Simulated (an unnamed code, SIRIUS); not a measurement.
Given: the input of a run of the unnamed code on CuPt. The cell comes from a database or a generator and needn't be the stable form of this composition.

File input.yaml:

```yaml
crystal:
  lattice:
    - [1.3622969706, 0.7865225227, 4.24445499]
    - [-1.3622969706, 0.7865225227, 4.24445499]
    - [0.0, -1.5730450454, 4.24445499]
  atoms:
    - { symbol: Pt, position: [0.5, 0.5, 0.5] }
    - { symbol: Cu, position: [0.0, 0.0, 0.0] }
kpoints:
  mp_grid: { grid: [11, 11, 11] }
scf:
  occupations: { method: fermi_dirac, width: 0.05 }
hamiltonian:
  xc: pbesol
  pseudopotentials: { kind: all_electron, lapw: { basis_error: 0.001 } }
output:
  forces: true
  stress: true
  eigenvalues: true
  populations: true
```

Potentials or basis: all-electron LAPW, scalar-relativistic.

Command:

```console
$ dft run input.yaml --threads 1 --pin off --max-ram 3072MiB --backend cpu --events-out ev --progress --plain --runs-dir out
```

Question: Set up the same calculation for SIRIUS 7.12.0. Potentials or basis there: PseudoDojo 0.4.1 PBEsol standard (scalar relativistic), cutoff 1254 eV.

Answer: As run (cutoffs and basis follow the program's own potentials, and thresholds, step limits or extra output files can differ):

Contents of sirius.json:

```json
{
  "control": {
    "processing_unit": "cpu",
    "verbosity": 2,
    "num_bands_to_print": 28,
    "print_forces": true,
    "print_stress": true
  },
  "parameters": {
    "electronic_structure_method": "pseudopotential",
    "xc_functionals": ["XC_GGA_X_PBE_SOL", "XC_GGA_C_PBE_SOL"],
    "gk_cutoff": 9.6,
    "pw_cutoff": 19.2,
    "ngridk": [11, 11, 11],
    "shiftk": [0, 0, 0],
    "smearing": "fermi_dirac",
    "smearing_width": 0.0018374661,
    "num_bands": 28,
    "num_mag_dims": 0,
    "num_dft_iter": 100,
    "energy_tol": 1e-08,
    "density_tol": 1e-06
  },
  "iterative_solver": {
    "type": "davidson",
    "min_tolerance": 1e-10
  },
  "mixer": {
    "type": "anderson",
    "beta": 0.7,
    "max_history": 8
  },
  "settings": {
    "tol_ne": 1e-10,
    "pseudo_grid_cutoff": 6.5
  },
  "unit_cell": {
    "lattice_vectors": [
      [2.574368174841, 1.486312158753, 8.020857479401],
      [-2.574368174841, 1.486312158753, 8.020857479401],
      [0.0, -2.972624317506, 8.020857479401]
    ],
    "atom_coordinate_units": "lattice",
    "atom_types": ["Pt", "Cu"],
    "atom_files": {
      "Pt": "Pt.json",
      "Cu": "Cu.json"
    },
    "atoms": {
      "Pt": [
        [0.5, 0.5, 0.5]
      ],
      "Cu": [
        [0.0, 0.0, 0.0]
      ]
    }
  }
}
```

Potentials or basis: PseudoDojo 0.4.1 PBEsol standard (scalar relativistic).

Command:

```sh
$ upf_to_json Pt.upf
$ upf_to_json Cu.upf
$ OMP_NUM_THREADS=1 sirius.scf --input=sirius.json --output=out.json --task=0
```

Both were run:

|  | unnamed code | SIRIUS |
| --- | --- | --- |
| Pressure | -3.9 GPa | -4.3 GPa |

Where the unnamed code's input types no cutoff or centring, it takes its own default and a Γ-centred mesh.

Pressure is positive in compression.

Wall-clock times with 2 atoms in the input: PBEsol single point in the unnamed code, 65 s on one thread of Arm Neoverse V1. The hosts were shared, so the times are rough. The unnamed code was a development build.
